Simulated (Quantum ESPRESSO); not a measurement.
# TiSe (P6_3/mmc) in Quantum ESPRESSO: equation of state, part 2 of 2

Quantum ESPRESSO 7.5.

## Step 6: Single point, PBEsol, 17.40 Å³/atom

Contents of pw.in:

```
&CONTROL
  calculation = 'scf'
  prefix = 'pwscf'
  outdir = './tmp'
  pseudo_dir = './pseudo'
  tprnfor = .true.
  tstress = .true.
  disk_io = 'nowf'
/
&SYSTEM
  ibrav = 0
  nat = 4
  ntyp = 2
  ecutwfc = 45
  ecutrho = 360
  nbnd = 26
  occupations = 'smearing'
  smearing = 'fd'
  degauss = 0.00367493
/
&ELECTRONS
  conv_thr = 8d-10
  electron_maxstep = 120
  mixing_beta = 0.5
/
ATOMIC_SPECIES
Se    78.9710 se_pbesol_v1.uspp.F.UPF
Ti    47.8670 ti_pbesol_v1.4.uspp.F.UPF
CELL_PARAMETERS angstrom
   3.5825702233    0.0000000000    0.0000000000
  -1.7912851117    3.1025968243    0.0000000000
   0.0000000000    0.0000000000    6.2611932535
ATOMIC_POSITIONS crystal
Se     0.6666666667    0.3333333333    0.7500000000
Se     0.3333333333    0.6666666667    0.2500000000
Ti     0.0000000000    0.0000000000    0.5000000000
Ti     0.0000000000    0.0000000000    0.0000000000
K_POINTS automatic
9 9 5 0 0 0
```

Potentials or basis: GBRV 1.5 PBEsol.

Command:

```
$ OMP_NUM_THREADS=1 mpirun -n 2 pw.x -nk 2 -in pw.in > pw.out
```

pw.out:

```text
This program is part of the open-source Quantum ESPRESSO suite
     for quantum simulation of materials; please cite
[... 6 lines left out ...]
     using ibrav=0 with symmetry is DISCOURAGED, use correct ibrav instead

     K-points division:     npool     =       2
     Subspace diagonalization in iterative solution of the eigenvalue problem:
     a serial algorithm will be used

     G-vector sticks info
     --------------------
     sticks:   dense  smooth     PW     G-vecs:    dense   smooth      PW
     Sum        1147     571    163                54233    19137    3129

     Using Slab Decomposition

     bravais-lattice index     =            0
     lattice parameter (alat)  =       6.7701  a.u.
     unit-cell volume          =     469.6494 (a.u.)^3
     number of atoms/cell      =            4
     number of atomic types    =            2
     number of electrons       =        36.00
     number of Kohn-Sham states=           26
     kinetic-energy cutoff     =      45.0000  Ry
     charge density cutoff     =     360.0000  Ry
     scf convergence threshold =      8.0E-10
     mixing beta               =       0.5000
     number of iterations used =            8  plain     mixing
     Exchange-correlation= SLA  PW   PSX  PSC
                           (   1   4  10   8   0   0   0)

     celldm(1)=   6.770077  celldm(2)=   0.000000  celldm(3)=   0.000000
     celldm(4)=   0.000000  celldm(5)=   0.000000  celldm(6)=   0.000000

     crystal axes: (cart. coord. in units of alat)
               a(1) = (   1.000000   0.000000   0.000000 )
               a(2) = (  -0.500000   0.866025   0.000000 )
               a(3) = (   0.000000   0.000000   1.747682 )

     reciprocal axes: (cart. coord. in units 2 pi/alat)
               b(1) = (  1.000000  0.577350 -0.000000 )
               b(2) = (  0.000000  1.154701  0.000000 )
               b(3) = (  0.000000 -0.000000  0.572186 )

     PseudoPot. # 1 for Se read from file:
     se_pbesol_v1.uspp.F.UPF
     Pseudo is Ultrasoft + core correction, Zval =  6.0
     Generated by new atomic code, or converted to UPF format
     Using radial grid of  877 points,  6 beta functions with:
                l(1) =   0
                l(2) =   0
                l(3) =   1
                l(4) =   1
                l(5) =   2
                l(6) =   2
     Q(r) pseudized with  8 coefficients,  rinner =    1.300   1.300   1.300
                                                       1.300   1.300

     PseudoPot. # 2 for Ti read from file:
     ti_pbesol_v1.4.uspp.F.UPF
     Pseudo is Ultrasoft + core correction, Zval = 12.0
     Generated by new atomic code, or converted to UPF format
     Using radial grid of  851 points,  6 beta functions with:
                l(1) =   0
                l(2) =   0
                l(3) =   1
                l(4) =   1
                l(5) =   2
                l(6) =   2
     Q(r) pseudized with  6 coefficients,  rinner =    1.000   1.000   1.000
                                                       1.000   1.000

     atomic species   valence    mass     pseudopotential
     Se                6.00    78.97100     Se( 1.00)
     Ti               12.00    47.86700     Ti( 1.00)

     24 Sym. Ops., with inversion, found (12 have fractional translation)

   Cartesian axes

     site n.     atom                  positions (alat units)
         1        Se     tau(   1) = (   0.5000000   0.2886751   1.3107614  )
         2        Se     tau(   2) = (  -0.0000000   0.5773503   0.4369205  )
         3        Ti     tau(   3) = (   0.0000000   0.0000000   0.8738410  )
         4        Ti     tau(   4) = (   0.0000000   0.0000000   0.0000000  )

     number of k points=    36  Fermi-Dirac smearing, width (Ry)=  0.0037
                       cart. coord. in units 2pi/alat
        k(    1) = (   0.0000000   0.0000000   0.0000000), wk =   0.0049383
        k(    2) = (   0.0000000   0.0000000   0.1144373), wk =   0.0098765
        k(    3) = (   0.0000000   0.0000000   0.2288746), wk =   0.0098765
        k(    4) = (   0.0000000   0.1283001   0.0000000), wk =   0.0296296
        k(    5) = (   0.0000000   0.1283001   0.1144373), wk =   0.0592593
        k(    6) = (   0.0000000   0.1283001   0.2288746), wk =   0.0592593
[... 28 lines left out ...]
        k(   35) = (   0.3333333   0.5773503   0.1144373), wk =   0.0197531
        k(   36) = (   0.3333333   0.5773503   0.2288746), wk =   0.0197531

     Dense  grid:    54233 G-vectors     FFT dimensions: (  45,  45,  72)

     Smooth grid:    19137 G-vectors     FFT dimensions: (  30,  30,  54)

     Check: negative core charge=   -0.000006

     Initial potential from superposition of free atoms

     starting charge      33.9998, renormalised to      36.0000

     negative rho (up, down):  1.400E-03 0.000E+00
     Starting wfcs are   28 randomized atomic wfcs

     Self-consistent Calculation

     iteration #  1     ecut=    45.00 Ry     beta= 0.50
     Davidson diagonalization with overlap
     ethr =  1.00E-02,  avg # of iterations =  3.2

     Threshold (ethr) on eigenvalues was too large:
     Diagonalizing with lowered threshold

     Davidson diagonalization with overlap
     ethr =  7.43E-04,  avg # of iterations =  1.8

     negative rho (up, down):  1.299E-03 0.000E+00

     total energy              =    -325.15067064 Ry
     estimated scf accuracy    <       0.28791745 Ry

     iteration #  2     ecut=    45.00 Ry     beta= 0.50
     Davidson diagonalization with overlap
     ethr =  8.00E-04,  avg # of iterations =  3.9

     negative rho (up, down):  1.141E-03 0.000E+00

     total energy              =    -325.19866854 Ry
     estimated scf accuracy    <       0.14933631 Ry

     iteration #  3     ecut=    45.00 Ry     beta= 0.50
     Davidson diagonalization with overlap
     ethr =  4.15E-04,  avg # of iterations =  2.6

     negative rho (up, down):  1.037E-03 0.000E+00

     total energy              =    -325.23257632 Ry
     estimated scf accuracy    <       0.00734967 Ry

     iteration #  4     ecut=    45.00 Ry     beta= 0.50
     Davidson diagonalization with overlap
     ethr =  2.04E-05,  avg # of iterations =  3.1
[... 37 lines left out ...]
     negative rho (up, down):  9.546E-04 0.000E+00

     total energy              =    -325.23370485 Ry
     estimated scf accuracy    <          5.3E-09 Ry

     iteration #  9     ecut=    45.00 Ry     beta= 0.50
     Davidson diagonalization with overlap
     ethr =  1.47E-11,  avg # of iterations =  7.4

     negative rho (up, down):  9.546E-04 0.000E+00

     total energy              =    -325.23370486 Ry
     estimated scf accuracy    <          3.1E-09 Ry

     iteration # 10     ecut=    45.00 Ry     beta= 0.50
     Davidson diagonalization with overlap
     ethr =  8.48E-12,  avg # of iterations =  2.0

     negative rho (up, down):  9.546E-04 0.000E+00

     End of self-consistent calculation

          k = 0.0000 0.0000 0.0000 (  2383 PWs)   bands (ev):

   -44.5619 -44.5427 -21.0360 -20.9628 -20.9628 -20.9400 -20.9400 -20.8148
    -3.1313  -1.7785   5.0711   8.4610   8.4610  10.2929  10.7687  10.9350
    10.9350  12.1798  12.1798  12.2003  12.2003  13.7663  13.7663  14.9031
    15.7497  15.8222

          k = 0.0000 0.0000 0.1144 (  2383 PWs)   bands (ev):

   -44.5601 -44.5445 -21.0153 -20.9606 -20.9606 -20.9422 -20.9422 -20.8363
    -3.0268  -1.9436   5.4380   8.5910   8.5910   9.2233  10.3697  10.3697
    11.4728  12.2776  12.2776  12.7494  12.7494  13.7457  13.7457  14.2135
    16.1965  16.1965

          k = 0.0000 0.0000 0.2289 (  2426 PWs)   bands (ev):

   -44.5553 -44.5494 -20.9605 -20.9549 -20.9549 -20.9479 -20.9479 -20.8922
    -2.7352  -2.3279   6.4159   7.7642   8.9747   8.9747   9.5891   9.5891
    12.2757  12.5460  12.5460  12.8757  12.8757  13.2048  14.3751  14.3751
    15.4018  15.4018

          k = 0.0000 0.1283 0.0000 (  2413 PWs)   bands (ev):

   -44.5611 -44.5419 -21.0328 -20.9738 -20.9652 -20.9492 -20.9421 -20.8135
    -2.9978  -1.7507   5.2591   8.2070   8.4650   9.6844   9.7925  10.4258
    10.9704  12.3315  12.4567  12.6434  12.7320  13.7442  13.8707  14.8969
    15.5650  16.2475

          k = 0.0000 0.1283 0.1144 (  2400 PWs)   bands (ev):
[... 202 lines left out ...]
          k = 0.3333 0.5774 0.0000 (  2415 PWs)   bands (ev):

   -44.5539 -44.5353 -21.0269 -21.0269 -21.0052 -20.9938 -20.9938 -20.8020
    -1.4899  -1.4899   6.1293   6.5999   6.5999   7.7161   7.7161   8.1241
    12.7537  12.9684  12.9684  13.1059  13.1059  14.0499  14.8286  14.8286
    15.1604  15.1604

          k = 0.3333 0.5774 0.1144 (  2406 PWs)   bands (ev):

   -44.5521 -44.5371 -21.0238 -21.0238 -20.9969 -20.9969 -20.9861 -20.8217
    -1.4892  -1.4892   6.2838   6.5262   6.5262   7.8265   7.8265   7.8796
    12.6401  12.6401  12.8680  13.4497  13.4497  13.9400  14.5864  14.5864
    15.5504  15.5504

          k = 0.3333 0.5774 0.2289 (  2409 PWs)   bands (ev):

   -44.5475 -44.5417 -21.0157 -21.0157 -21.0050 -21.0050 -20.9357 -20.8729
    -1.4880  -1.4880   6.4269   6.4269   6.7141   7.3135   7.9884   7.9884
    12.3761  12.3761  13.1830  13.6012  13.8531  13.8531  14.2446  14.2446
    16.2105  16.2105

     the Fermi energy is    12.6215 ev

!    total energy              =    -325.23370486 Ry
     estimated scf accuracy    <          4.1E-10 Ry
     smearing contrib. (-TS)   =      -0.00257986 Ry
     internal energy E=F+TS    =    -325.23112501 Ry

     The total energy is F=E-TS. E is the sum of the following terms:
     one-electron contribution =     -92.10291843 Ry
     hartree contribution      =      61.18578923 Ry
     xc contribution           =     -94.99374137 Ry
     ewald contribution        =    -199.32025443 Ry

     convergence has been achieved in  10 iterations

     negative rho (up, down):  9.546E-04 0.000E+00

     Forces acting on atoms (cartesian axes, Ry/au):

     atom    1 type  1   force =     0.00000000    0.00000000   -0.00000000
     atom    2 type  1   force =     0.00000000    0.00000000    0.00000000
     atom    3 type  2   force =    -0.00000000   -0.00000000    0.00000000
     atom    4 type  2   force =     0.00000000    0.00000000    0.00000000

     Total force =     0.000000     Total SCF correction =     0.000000

     Computing stress (Cartesian axis) and pressure

     negative rho (up, down):  9.546E-04 0.000E+00
          total   stress  (Ry/bohr**3)                   (kbar)     P=      -29.43
  -0.00040385  -0.00000000   0.00000000          -59.41       -0.00        0.00
  -0.00000000  -0.00040385   0.00000000           -0.00      -59.41        0.00
   0.00000000   0.00000000   0.00020761            0.00        0.00       30.54

=------------------------------------------------------------------------------=
   JOB DONE.
=------------------------------------------------------------------------------=
```

What came out:

```
Free energy            : -4425.0300 eV
Pressure               : -2.9 GPa
Band gap on the k mesh : none (metal or under the smearing width)
```

## Step 7: Single point, PBEsol, 17.74 Å³/atom

pw.in: that of step 6 with these lines changed.

```diff
@@ -29,5 +29,5 @@
 CELL_PARAMETERS angstrom
-   3.5825702233    0.0000000000    0.0000000000
-  -1.7912851117    3.1025968243    0.0000000000
-   0.0000000000    0.0000000000    6.2611932535
+   3.6058343182    0.0000000000    0.0000000000
+  -1.8029171591    3.1227441214    0.0000000000
+   0.0000000000    0.0000000000    6.3018514918
 ATOMIC_POSITIONS crystal
```

Command:

```
$ OMP_NUM_THREADS=1 mpirun -n 2 pw.x -nk 2 -in pw.in > pw.out
```

The run converged. Its results:

```
Free energy            : -4424.9961 eV
Pressure               : -5.0 GPa
Band gap on the k mesh : none (metal or under the smearing width)
```

## Step 8: Single point, PBEsol, 18.08 Å³/atom

pw.in: that of step 7 with these lines changed.

```diff
@@ -29,5 +29,5 @@
 CELL_PARAMETERS angstrom
-   3.6058343182    0.0000000000    0.0000000000
-  -1.8029171591    3.1227441214    0.0000000000
-   0.0000000000    0.0000000000    6.3018514918
+   3.6288020350    0.0000000000    0.0000000000
+  -1.8144010175    3.1426347476    0.0000000000
+   0.0000000000    0.0000000000    6.3419917555
 ATOMIC_POSITIONS crystal
```

Command:

```
$ OMP_NUM_THREADS=1 mpirun -n 2 pw.x -nk 2 -in pw.in > pw.out
```

Results (log left out):

```
Free energy            : -4424.9457 eV
Pressure               : -6.8 GPa
Band gap on the k mesh : none (metal or under the smearing width)
```

## Step 9: Equation of state, PBEsol

Potentials or basis: GBRV 1.5 PBEsol.

No new run: the results of the series are fitted here.

What came out:

```yaml
Equilibrium_volume: 16.97 Å³/atom
Bulk_modulus_at_fixed_shape_and_positions: 124 GPa
Pressure_derivative_of_the_bulk_modulus: 4.5
```

Energy against volume, from the lowest point:
```
volume (Å³/atom)  energy (meV/atom)
          16.034              21.78
          16.375               8.33
          16.716               1.29
          17.058               0.00
          17.399               3.86
          17.740              12.33
          18.081              24.93
```

Caveat: the cell was scaled at fixed shape and fractional positions, which overstates the stiffness of a crystal with free parameters, most of all of layers and chains.
